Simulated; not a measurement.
GaP: a fit and a missing row

GaP, P6_3mc, a = 3.842 Å, c = 6.337 Å. This isn't the usual stable structure of the compound. The program: r2SCAN, PAW, 500 eV, Γ-centred 12×12×4 mesh on 4 atoms, Gaussian smearing 0.02 eV; no spin polarisation. Shape and atoms are relaxed at each volume; pressure is positive in compression.

| V (Å³/atom) | P (GPa) |
| --- | --- |
| 19.033 | 6.21 |
| 19.641 | 2.87 |
| 20.248 | 0.02 |
| 20.856 | -2.40 |
| 21.463 | ? |

Take V0 = 20.248 Å³/atom, count pressures from its P0 = 0.02 GPa, fit the third-order Birch–Murnaghan form to the other rows, and predict the missing pressure.

With the Eulerian strain f = ½[(V0/V)^(2/3) − 1] and y = (P − P0)/[3f(1 + 2f)^(5/2)], the form is the line y = B0 + 1.5 B0 (B0′ − 4) f. Rows (f, y): 0.02106, 88.4; 0.01025, 88.1; -0.00977, 86.7. Means f = 0.007180, y = 87.733; Σ(Δf)² = 0.0004894, ΣΔfΔy = 0.02789; the slope is their ratio. y = 87.32 + 57.00 f GPa, so B0 = 87.3 GPa and B0′ = 4 + 2 × (57.00)/(3 × 87.32) = 4.44. At V = 21.463, f = -0.01905, y = 86.23 and P = -4.45 GPa. The run gave -4.46 GPa, so the fit is 0.01 GPa too high, within twice the rms miss on the fitted rows (0.007 GPa). The form still works here, 33 % of the fitted range beyond its end.

Wall times with 4 atoms in the input, where recorded: r2SCAN cell relaxation, 32 s on one thread of Intel Xeon 6975P-C (Granite Rapids); r2SCAN fixed-volume relaxation (4 runs), 53 to 80 s each on one thread of Arm Neoverse V1. Each time covers all that its run computed. The hosts were shared, so the times are rough. The program was a development build.
